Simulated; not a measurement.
Write the native input for the program that does the following.

| Property | Result |
| --- | --- |
| Task | relaxation of cell and atoms |
| Functional | revPBE |
| Dispersion | D4 |
| Potentials or basis | built-in PAW |
| Cutoff | 420 eV (not typed: the program's choice for these potentials) |
| k mesh | 5 × 5 × 7 |
| Occupations | fermi-dirac, width 0.05 eV |
| Spin | no spin polarisation |

The system is WO2.

```
CELL_PARAMETERS angstrom
4.86000 0.00000 0.00000
0.00000 4.86000 0.00000
0.00000 0.00000 2.77000
ATOMIC_POSITIONS crystal
W 0.50000 0.50000 0.50000
W 0.00000 0.00000 0.00000
O 0.80000 0.20000 0.50000
O 0.70000 0.70000 0.00000
O 0.20000 0.80000 0.50000
O 0.30000 0.30000 0.00000
```

The input as run:

input.yaml

```yaml
crystal:
  lattice:
    - [4.86, 0.0, 0.0]
    - [0.0, 4.86, 0.0]
    - [0.0, 0.0, 2.77]
  atoms:
    - { symbol: W, position: [0.5, 0.5, 0.5] }
    - { symbol: W, position: [0.0, 0.0, 0.0] }
    - { symbol: O, position: [0.8, 0.2, 0.5] }
    - { symbol: O, position: [0.7, 0.7, 0.0] }
    - { symbol: O, position: [0.2, 0.8, 0.5] }
    - { symbol: O, position: [0.3, 0.3, 0.0] }
hamiltonian:
  xc: revpbe
  pseudopotentials: { kind: paw }
  dispersion: d4
kpoints:
  mp_grid: { grid: [5, 5, 7] }
scf:
  occupations: { method: fermi_dirac, width: 0.05 }
output:
  forces: true
  stress: true
  eigenvalues: true
relax:
  f_tol: 0.01
  max_steps: 40
  cell: { stress_tol: 0.05 }
```

Potentials or basis: built-in PAW.

Run with:

```bash
$ dft run input.yaml --threads 2 --pin off --max-ram 5632MiB --backend cpu --events-out ev --progress --plain --runs-dir out
```

Results of the run:

```json
{"Relaxed volume": "11.05 Å³/atom", "Relaxed cell": "a = 4.967 Å, b = 4.967 Å, c = 2.687 Å, α = 90.00°, β = 90.00°, γ = 90.00°", "Space group after relaxing (to 0.05 Å)": "P4_2/mnm (No. 136)", "Energy gained by relaxing": "165.3 meV/atom", "Ionic steps": "9", "Pressure after relaxing": "0.0 GPa", "Band gap on the k mesh": "none (metal or under the smearing width)"}
```

Caveat: the plane-wave basis is chosen anew once the cell has moved, so the energies of steps on either side of that aren't comparable; the pressure holds a Pulay correction of +0.7 GPa for the finite cutoff; pairwise dispersion overbinds metals, which lowers pressure and volume; the PAW data sets come from PBE, with cores solved anew for the run's functional, which leaves a small shift of forces and pressure.

Wall time 15 s on 2 threads of Arm Neoverse V2, with other jobs on the host, peak memory 0.36 GiB.
